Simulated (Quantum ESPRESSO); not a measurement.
# SmClO (P4/nmm) in Quantum ESPRESSO: reference runs

How does SmClO come out in PBEsol? The cell is run as given.

Program: Quantum ESPRESSO 7.5. These are calculated values, not measurements. Logs are shortened: lines on timing, memory, paths and dates and some standing lists are left out, and cuts for length are marked.

### Step 1. Starting point

Symmetry: P4/nmm, No. 129, tetragonal system. The conventional cell has a = 3.982 Å, b = 3.982 Å, c = 6.721 Å, α = 90.00°, β = 90.00°, γ = 90.00°. Sm (site symmetry 4mm) is surrounded by 4 O at 2.30 Å. Cl (site symmetry 4mm) is surrounded by 5 Sm at 3.09 to 3.12 Å and 4 O at 3.19 Å and 4 Cl at 3.31 Å. O (site symmetry -4m2) has 4 Sm at 2.30 Å as nearest neighbours.

### Step 2. Single point, PBEsol, collinear spin, ferromagnetic start

pw.in

```
&CONTROL
  calculation = 'scf'
  prefix = 'pwscf'
  outdir = './tmp'
  pseudo_dir = './pseudo'
  tprnfor = .true.
  tstress = .true.
  disk_io = 'low'
/
&SYSTEM
  ibrav = 0
  celldm(1) = 8
  nat = 6
  ntyp = 3
  ecutwfc = 55
  ecutrho = 440
  nbnd = 42
  input_dft = 'pbesol'
  occupations = 'smearing'
  smearing = 'fd'
  degauss = 0.00367493
  nspin = 2
  starting_magnetization(1) = 0.3125
  starting_magnetization(2) = 0
  starting_magnetization(3) = 0
/
&ELECTRONS
  conv_thr = 1.2d-09
  electron_maxstep = 120
  mixing_beta = 0.3
/
ATOMIC_SPECIES
Sm   150.3600 Sm.paw.z_16.atompaw.wentzcovitch.v1.2.upf
Cl    35.4500 cl_pbe_v1.4.uspp.F.UPF
O     15.9990 O.pbe-n-kjpaw_psl.0.1.UPF
CELL_PARAMETERS alat
  0.9406111785325   0.0000000000000   0.0000000000000
  0.0000000000000   0.9406111785325   0.0000000000000
  0.0000000000000   0.0000000000000   1.5876061604512
ATOMIC_POSITIONS crystal
Sm     0.5000000000    0.0000000000    0.8300000000
Sm     0.0000000000    0.5000000000    0.1700000000
Cl     0.5000000000    0.0000000000    0.3700000000
Cl     0.0000000000    0.5000000000    0.6300000000
O      0.5000000000    0.5000000000    0.0000000000
O      0.0000000000    0.0000000000    0.0000000000
K_POINTS automatic
7 7 4 0 0 0
```

pp_density.in

```
&INPUTPP
  prefix = 'pwscf'
  outdir = './tmp'
  filplot = 'density.dat'
  plot_num = 0
/
&PLOT
  nfile = 1
  filepp(1) = 'density.dat'
  iflag = 3
  output_format = 6
  fileout = 'density.cube'
/
```

pp_potential.in

```
&INPUTPP
  prefix = 'pwscf'
  outdir = './tmp'
  filplot = 'potential.dat'
  plot_num = 11
/
&PLOT
  nfile = 1
  filepp(1) = 'potential.dat'
  iflag = 3
  output_format = 6
  fileout = 'potential.cube'
/
```

pp_spin.in

```
&INPUTPP
  prefix = 'pwscf'
  outdir = './tmp'
  filplot = 'spin.dat'
  plot_num = 6
/
&PLOT
  nfile = 1
  filepp(1) = 'spin.dat'
  iflag = 3
  output_format = 6
  fileout = 'spin.cube'
/
```

Potentials or basis: SSSP 1.3 efficiency PBE.

Command:

```sh
> OMP_NUM_THREADS=1 mpirun -n 2 pw.x -nk 2 -in pw.in > pw.out
> OMP_NUM_THREADS=1 mpirun -n 1 pp.x -in pp_density.in > pp_density.out
> OMP_NUM_THREADS=1 mpirun -n 1 pp.x -in pp_potential.in > pp_potential.out
> OMP_NUM_THREADS=1 mpirun -n 1 pp.x -in pp_spin.in > pp_spin.out
```

pw.out:

```text
This program is part of the open-source Quantum ESPRESSO suite
     for quantum simulation of materials; please cite
         "P. Giannozzi et al., J. Phys.:Condens. Matter 21 395502 (2009);
         "P. Giannozzi et al., J. Phys.:Condens. Matter 29 465901 (2017);
         "P. Giannozzi et al., J. Chem. Phys. 152 154105 (2020);
     in publications or presentations arising from this work. More details at

     file Sm.paw.z_16.atompaw.wentzcovitch.v1.2.upf: wavefunction(s)  6S 0P 5D 0D 4F 0F renormalized
     file O.pbe-n-kjpaw_psl.0.1.UPF: wavefunction(s)  2P renormalized

     IMPORTANT: XC functional enforced from input :
     Exchange-correlation= PBESOL
                           (   1   4  10   8   0   0   0)
     Any further DFT definition will be discarded
     Please, verify this is what you really want

     Message from routine setup:
     using ibrav=0 with symmetry is DISCOURAGED, use correct ibrav instead

     K-points division:     npool     =       2
     Subspace diagonalization in iterative solution of the eigenvalue problem:
     a serial algorithm will be used

     G-vector sticks info
     --------------------
     sticks:   dense  smooth     PW     G-vecs:    dense   smooth      PW
     Sum        1993     989    293               112133    39599    6197

     Using Slab Decomposition

     bravais-lattice index     =            0
     lattice parameter (alat)  =       8.0000  a.u.
     unit-cell volume          =     719.1724 (a.u.)^3
     number of atoms/cell      =            6
     number of atomic types    =            3
     number of electrons       =        58.00
     number of Kohn-Sham states=           42
     kinetic-energy cutoff     =      55.0000  Ry
     charge density cutoff     =     440.0000  Ry
     scf convergence threshold =      1.2E-09
     mixing beta               =       0.3000
     number of iterations used =            8  plain     mixing
     Exchange-correlation= PBESOL
                           (   1   4  10   8   0   0   0)

     celldm(1)=   8.000000  celldm(2)=   0.000000  celldm(3)=   0.000000
     celldm(4)=   0.000000  celldm(5)=   0.000000  celldm(6)=   0.000000

     crystal axes: (cart. coord. in units of alat)
               a(1) = (   0.940611   0.000000   0.000000 )
               a(2) = (   0.000000   0.940611   0.000000 )
               a(3) = (   0.000000   0.000000   1.587606 )

     reciprocal axes: (cart. coord. in units 2 pi/alat)
               b(1) = (  1.063139  0.000000  0.000000 )
               b(2) = (  0.000000  1.063139  0.000000 )
               b(3) = (  0.000000  0.000000  0.629879 )

     PseudoPot. # 1 for Sm read from file:
     Sm.paw.z_16.atompaw.wentzcovitch.v1.2.upf
     Pseudo is Projector augmented-wave + core cor, Zval = 16.0
     Generated using ATOMPAW code
     Shape of augmentation charge: BESSEL
     Using radial grid of 1107 points,  8 beta functions with:
                l(1) =   0
                l(2) =   0
                l(3) =   1
                l(4) =   1
                l(5) =   2
                l(6) =   2
                l(7) =   3
                l(8) =   3
     Q(r) pseudized with 0 coefficients

     PseudoPot. # 2 for Cl read from file:
     cl_pbe_v1.4.uspp.F.UPF
     Pseudo is Ultrasoft + core correction, Zval =  7.0
     Generated by new atomic code, or converted to UPF format
     Using radial grid of  909 points,  6 beta functions with:
                l(1) =   0
                l(2) =   0
                l(3) =   1
                l(4) =   1
                l(5) =   2
                l(6) =   2
     Q(r) pseudized with  8 coefficients,  rinner =    1.300   1.300   1.300
                                                       1.300   1.300

     PseudoPot. # 3 for O  read from file:
     O.pbe-n-kjpaw_psl.0.1.UPF
     Pseudo is Projector augmented-wave + core cor, Zval =  6.0
     Generated using "atomic" code by A. Dal Corso  v.5.0.99 svn rev. 10869
     Shape of augmentation charge: BESSEL
     Using radial grid of 1095 points,  4 beta functions with:
                l(1) =   0
                l(2) =   0
                l(3) =   1
                l(4) =   1
     Q(r) pseudized with 0 coefficients

     atomic species   valence    mass     pseudopotential
     Sm               16.00   150.36000     Sm( 1.00)
     Cl                7.00    35.45000     Cl( 1.00)
     O                 6.00    15.99900     O ( 1.00)

     Starting magnetic structure
     atomic species   magnetization
     Sm              0.312
     Cl              0.000
     O               0.000

     16 Sym. Ops., with inversion, found ( 8 have fractional translation)

   Cartesian axes

     site n.     atom                  positions (alat units)
         1        Sm     tau(   1) = (   0.4703056   0.0000000   1.3177131  )
         2        Sm     tau(   2) = (   0.0000000   0.4703056   0.2698930  )
         3        Cl     tau(   3) = (   0.4703056   0.0000000   0.5874143  )
         4        Cl     tau(   4) = (   0.0000000   0.4703056   1.0001919  )
         5        O      tau(   5) = (   0.4703056   0.4703056   0.0000000  )
         6        O      tau(   6) = (   0.0000000   0.0000000   0.0000000  )

     number of k points=    30  Fermi-Dirac smearing, width (Ry)=  0.0037
                       cart. coord. in units 2pi/alat
        k(    1) = (   0.0000000   0.0000000   0.0000000), wk =   0.0051020
        k(    2) = (   0.0000000   0.0000000   0.1574698), wk =   0.0102041
        k(    3) = (   0.0000000   0.0000000  -0.3149396), wk =   0.0051020
        k(    4) = (   0.0000000   0.1518769   0.0000000), wk =   0.0204082
        k(    5) = (   0.0000000   0.1518769   0.1574698), wk =   0.0408163
        k(    6) = (   0.0000000   0.1518769  -0.3149396), wk =   0.0204082
[... 22 lines left out ...]
        k(   29) = (   0.4556308   0.4556308   0.1574698), wk =   0.0408163
        k(   30) = (   0.4556308   0.4556308  -0.3149396), wk =   0.0204082

     Dense  grid:   112133 G-vectors     FFT dimensions: (  54,  54,  90)

     Smooth grid:    39599 G-vectors     FFT dimensions: (  36,  36,  60)

     Generating pointlists ...
     new r_m :   0.2237 (alat units)  1.7894 (a.u.) for type    1
     new r_m :   0.3012 (alat units)  2.4100 (a.u.) for type    2
     new r_m :   0.2237 (alat units)  1.7894 (a.u.) for type    3

     Initial potential from superposition of free atoms

     starting charge      57.9888, renormalised to      58.0000

     negative rho (up, down):  1.467E-02 1.506E-02
     Starting wfcs are   80 randomized atomic wfcs
     Checking if some PAW data can be deallocated...

     Self-consistent Calculation

     iteration #  1     ecut=    55.00 Ry     beta= 0.30
     Davidson diagonalization with overlap
     ethr =  1.00E-02,  avg # of iterations =  2.0

     negative rho (up, down):  1.472E-02 1.515E-02

     total energy              =   -1343.19193295 Ry
     estimated scf accuracy    <       1.64013668 Ry

     total magnetization       =    10.00 Bohr mag/cell
     absolute magnetization    =    10.85 Bohr mag/cell
[... 43 lines left out ...]
     total energy              =   -1343.69250080 Ry
     estimated scf accuracy    <       0.00851564 Ry

     total magnetization       =    10.00 Bohr mag/cell
     absolute magnetization    =    11.05 Bohr mag/cell

     iteration #  6     ecut=    55.00 Ry     beta= 0.30
     Davidson diagonalization with overlap
     c_bands:  1 eigenvalues not converged
     ethr =  1.47E-05,  avg # of iterations = 10.7

     negative rho (up, down):  1.479E-02 1.501E-02

     total energy              =   -1343.69448299 Ry
     estimated scf accuracy    <       0.00117801 Ry

     total magnetization       =    10.00 Bohr mag/cell
     absolute magnetization    =    10.88 Bohr mag/cell

     iteration #  7     ecut=    55.00 Ry     beta= 0.30
     Davidson diagonalization with overlap
     c_bands:  1 eigenvalues not converged
     ethr =  2.03E-06,  avg # of iterations =  7.8

     negative rho (up, down):  1.476E-02 1.493E-02

     total energy              =   -1343.69485960 Ry
     estimated scf accuracy    <       0.00034353 Ry

     total magnetization       =    10.00 Bohr mag/cell
     absolute magnetization    =    10.88 Bohr mag/cell

     iteration #  8     ecut=    55.00 Ry     beta= 0.30
     Davidson diagonalization with overlap
     ethr =  5.92E-07,  avg # of iterations =  2.7
[... 129 lines left out ...]
     iteration # 19     ecut=    55.00 Ry     beta= 0.30
     Davidson diagonalization with overlap
     ethr =  7.76E-12,  avg # of iterations =  2.0

     negative rho (up, down):  1.479E-02 1.491E-02

     Magnetic moment per site  (integrated on atomic sphere of radius R)
     atom   1 (R=0.224)  charge= 11.6333  magn=  4.9699
     atom   2 (R=0.224)  charge= 11.6333  magn=  4.9699
     atom   3 (R=0.301)  charge=  6.6553  magn= -0.0375
     atom   4 (R=0.301)  charge=  6.6553  magn= -0.0375
     atom   5 (R=0.224)  charge=  6.1147  magn= -0.1650
     atom   6 (R=0.224)  charge=  6.1147  magn= -0.1650

     End of self-consistent calculation

 ------ SPIN UP ------------

          k = 0.0000 0.0000 0.0000 (  4957 PWs)   bands (ev):

   -29.6689 -29.5757 -10.3855  -9.1835  -9.1835  -8.9066  -8.8522  -8.8522
    -7.1171  -6.3521  -4.8242  -4.4885   5.3043   6.0161   6.0161   6.1900
     6.1932   6.6397   6.6397   7.1130   7.1130   8.0828   8.4084   8.4084
     9.2715   9.2715   9.3151   9.3365   9.3365   9.4570   9.4894   9.4894
     9.5951   9.5962   9.7155   9.7453   9.9318   9.9318  13.7839  13.8821
    14.0021  14.3934

          k = 0.0000 0.0000 0.1575 (  4950 PWs)   bands (ev):
[... 253 lines left out ...]
   -29.5949 -29.5903 -10.6867 -10.6507  -9.1899  -9.1257  -9.0342  -8.9935
    -5.3339  -5.3172  -4.7053  -4.6589   4.8710   5.1430   5.4173   5.7588
     7.1726   7.1917   7.2018   7.2801   7.4670   7.6017   7.6221   7.6492
     9.2100   9.2121   9.3888   9.3962   9.4992   9.5033   9.5287   9.5535
     9.6833   9.7203   9.7940   9.8226  10.0444  10.0750  14.8641  15.2024
    15.2854  15.2985

 ------ SPIN DOWN ----------

          k = 0.0000 0.0000 0.0000 (  4957 PWs)   bands (ev):

   -27.3843 -27.2642  -9.5743  -7.5615  -7.5615  -7.3719  -7.2208  -7.1503
    -7.1503  -6.0043  -4.5151  -4.4964   5.3187   6.0535   6.0535   6.1500
     6.2124   6.6937   6.6937   7.1784   7.1784   8.0781   8.4009   8.4009
    12.3861  12.6306  12.8594  12.8636  13.0539  13.1210  13.1210  13.2615
    13.2615  13.3096  13.3275  13.3275  13.3845  13.3845  14.3990  14.5055
    14.6158  14.7473

          k = 0.0000 0.0000 0.1575 (  4950 PWs)   bands (ev):
[... 253 lines left out ...]
   -27.2874 -27.2815  -9.9234  -9.8811  -7.5910  -7.4967  -7.3839  -7.3292
    -4.8214  -4.7115  -4.6444  -4.4719   4.9179   5.2004   5.4681   5.8290
     7.2032   7.2240   7.2998   7.3240   7.5137   7.6549   7.7512   7.7544
    12.8091  12.8131  12.9506  13.0115  13.0198  13.0979  13.1523  13.1679
    13.2918  13.2923  13.3629  13.3650  13.4450  13.4468  15.5219  15.8044
    15.9152  15.9512

     the Fermi energy is     9.7367 ev

!    total energy              =   -1343.69543180 Ry
     estimated scf accuracy    <          2.3E-10 Ry
     smearing contrib. (-TS)   =      -0.00903897 Ry
     internal energy E=F+TS    =   -1343.68639283 Ry

     The total energy is F=E-TS. E is the sum of the following terms:
     one-electron contribution =    -168.32671196 Ry
     hartree contribution      =     129.28780283 Ry
     xc contribution           =     -70.61633481 Ry
     ewald contribution        =    -331.93865226 Ry
     one-center paw contrib.   =    -902.09249662 Ry

     total magnetization       =    10.00 Bohr mag/cell
     absolute magnetization    =    10.83 Bohr mag/cell

     convergence has been achieved in  19 iterations

     negative rho (up, down):  1.479E-02 1.491E-02

     Forces acting on atoms (cartesian axes, Ry/au):

     atom    1 type  1   force =     0.00000000    0.00000000   -0.01090768
     atom    2 type  1   force =     0.00000000    0.00000000    0.01090768
     atom    3 type  2   force =     0.00000000    0.00000000   -0.00136753
     atom    4 type  2   force =     0.00000000    0.00000000    0.00136753
     atom    5 type  3   force =     0.00000000    0.00000000    0.00000000
     atom    6 type  3   force =     0.00000000    0.00000000    0.00000000

     Total force =     0.015547     Total SCF correction =     0.000067

     Computing stress (Cartesian axis) and pressure

     negative rho (up, down):  1.479E-02 1.491E-02
          total   stress  (Ry/bohr**3)                   (kbar)     P=      -17.14
  -0.00013477   0.00000000   0.00000000          -19.83        0.00        0.00
   0.00000000  -0.00013477   0.00000000            0.00      -19.83        0.00
   0.00000000   0.00000000  -0.00008008            0.00        0.00      -11.78

=------------------------------------------------------------------------------=
   JOB DONE.
=------------------------------------------------------------------------------=
```

Wall time 6.1 min (2 MPI ranks of Arm Neoverse V1, shared host); peak memory 1.5 GiB.

Results:

```
Free energy                                           : -18281.9077 eV
Pressure                                              : -1.7 GPa
Largest force                                         : 0.280 eV/Å
Band gap on the k mesh                                : none (metal or under the smearing width)
Net moment                                            : 10.00 μB per cell
Absolute moment                                       : 10.83 μB per cell
Site moments                                          : Sm +4.97; Cl -0.04; O -0.17 μB
Valence electrons inside the program's atomic spheres : Sm 11.63; Cl 6.66; O 6.11
```

Forces in eV/Å, atoms in the order of the input:
```
Sm   0.000  0.000 -0.280
Sm   0.000  0.000  0.280
Cl   0.000  0.000 -0.035
Cl   0.000  0.000  0.035
O    0.000  0.000  0.000
O    0.000  0.000  0.000
```

Caveat: the potentials were made for another functional, which shifts forces and pressure; the magnetic or orbital state may not be the lowest; spin-orbit coupling is left out, which moves the levels of the heavy elements; the cell's inner coordinates are idealised or old, which leaves forces on the atoms; without U or exact exchange the f levels are misplaced, which can close gaps and shift moments and volumes.

### Step 3. How close it comes

Step 2. The gap isn't set beside the deposited one, since this odd mesh misses points on the zone boundary.
